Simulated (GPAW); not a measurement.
## AlCu in GPAW: convergence with smearing width (eV)

Input of the first run (smearing width (eV) 0.5); the others differ in this setting and in those tied to it:

run.py

```python
from ase.dft.bandgap import bandgap
from ase.io import read, write
from ase.units import GPa
from gpaw import GPAW, PW

atoms = read('POSCAR')

calc = GPAW(mode=PW(600),
            xc='LDA',
            kpts={'size': (6, 6, 6), 'gamma': True},
            occupations={'name': 'methfessel-paxton', 'order': 0, 'width': 0.5},
            nbands=17,
            convergence={'density': 1e-05, 'energy': 1e-05},
            maxiter=100,
            txt='gpaw.txt')
atoms.calc = calc
energy = atoms.get_potential_energy()
forces = atoms.get_forces()
stress = atoms.get_stress()
calc.write('gs.gpw')
write('result.traj', atoms)
print(f'Energy: {energy:.6f} eV')
print('Forces (eV/A):')
print(forces.round(4))
print('Stress (GPa):', (stress / GPa).round(3))
print('Fermi level:', round(calc.get_fermi_level(), 4), 'eV')
print(f'Gap: {bandgap(calc)[0]:.4f} eV, direct: {bandgap(calc, direct=True)[0]:.4f} eV')
```

Contents of POSCAR:

```
AlCu
1.0
    2.9975090000      0.0000000000      0.0000000000
    0.0000000000      2.9975090000      0.0000000000
    0.0000000000      0.0000000000      2.9975090000
Cu Al
1 1
Direct
    0.5322930000      0.4676950000      0.4859300000
   -0.0522110000      0.0604540000      0.0049620000
```

Potentials or basis: the program's PAW data sets (release 1.2.1) made for this functional, pw.

The run is started by

```bash
$ OMP_NUM_THREADS=1 python run.py
```

The cell isn't the ideal one: atoms moved at random, drawn with an rms of 0.15 Å.

The cell comes from a database or a generator and needn't be the stable form of this composition.

Hardware: 1 thread of Arm Neoverse V1, on a shared host.

```tsv
smearing width (eV)	energy less the tightest run, at zero smearing (meV/atom)	pressure (GPa)	largest force (eV/Å)	SCF cycles	CPU time (s)	peak memory (GiB)
0.5	-10.02	-0.79	1.673	12	40	0.17
0.3	-4.27	-0.67	1.672	12	41	0.17
0.2	-1.94	-0.53	1.671	12	41	0.17
0.15	-1.14	-0.43	1.671	12	41	0.17
0.1	-0.49	-0.31	1.671	12	41	0.17
0.05	-0.04	-0.15	1.670	12	41	0.17
0.025	-0.02	-0.04	1.668	12	40	0.17
0.01	0.00	0.01	1.670	12	40	0.17
```

Against the tightest run, the energy stays within 1 meV/atom from 0.1 on; the pressure stays within 0.1 GPa from 0.025 on; the largest force stays within 0.005 eV/Å from 0.5 on. Narrower smearing needs a denser k mesh, so at a fixed mesh the narrowest width isn't the most accurate. The tightest run that finished is the yardstick and may itself not be fully converged.

Caveat, for the tightest run too: the k mesh is coarse; with these Cu and Au data sets, volumes or pressures lay over 1.5 % or 2 GPa off other programs in two to four cells of ten.
